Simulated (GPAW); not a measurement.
## Measured and computed bulk modulus of 6 crystals

Computed bulk modulus (GPa) beside measured values. Moduli come from Birch-Murnaghan fits over scaled cells with fixed shape and fractions. Spin polarisation and spin-orbit coupling are off unless named.

- PBE: GPAW (GPAW PAW data sets (gpaw-data 1.2.1)); cutoffs 600 to 800 eV; k meshes of 1000 to 2197 points
- PBEsol-D4: GPAW (PAW data sets generated for this functional); cutoffs 600 to 800 eV; k meshes of 512 to 1331 points

```csv
crystal,measured,T (K),source,PBE,PBEsol-D4
C (Fd-3m),443,-,[1],?,456.6
BAs (F-43m),148,-,[2],?,146.2
Ta (Im-3m),194,-,[3],194.4,216.0
BP (F-43m),174,300,[4],162.1,174.4
BN (F-43m),395,300,[5],371.5,395.3
SiC (F-43m),228,300,[6],?,225.2
```

Measured values as reported or quoted in: [1] arxiv:1701.05631. [2] arxiv:1911.11281, doi:10.1063/1.5116025. [3] arxiv:1910.08312. [4] arxiv:1901.06272. [5] arxiv:1208.3664. [6] arxiv:1808.08201. A dash under T means that the source gives none. Most values rest on one paper, and a large miss can be the paper's sample or method.

Problem. What would PBE give where the table is open?

Solution. C 433.3; BAs 132.3; SiC 211.9 GPa. Over all rows, as printed, its mean signed error is -5.4 % and its mean absolute error 5.5 %. The runs are for a static lattice, while the measurements hold temperature and zero-point motion. Meshes of this size aren't converged for the metals. Columns can differ in potentials and meshes within a row, which adds scatter of its own. Where several set-ups ran one level, the entry is one near their median; a run lay far from it for BAs.

Wall times: PBEsol+D4 equation of state (6 runs), 79 s to 1.8 min each; PBE equation of state (6 runs), 52 s to 1.9 min each. They ran on one thread of various Arm Neoverse and Intel Xeon processors. This isn't a like-for-like benchmark. The hosts were shared, so the times are rough.
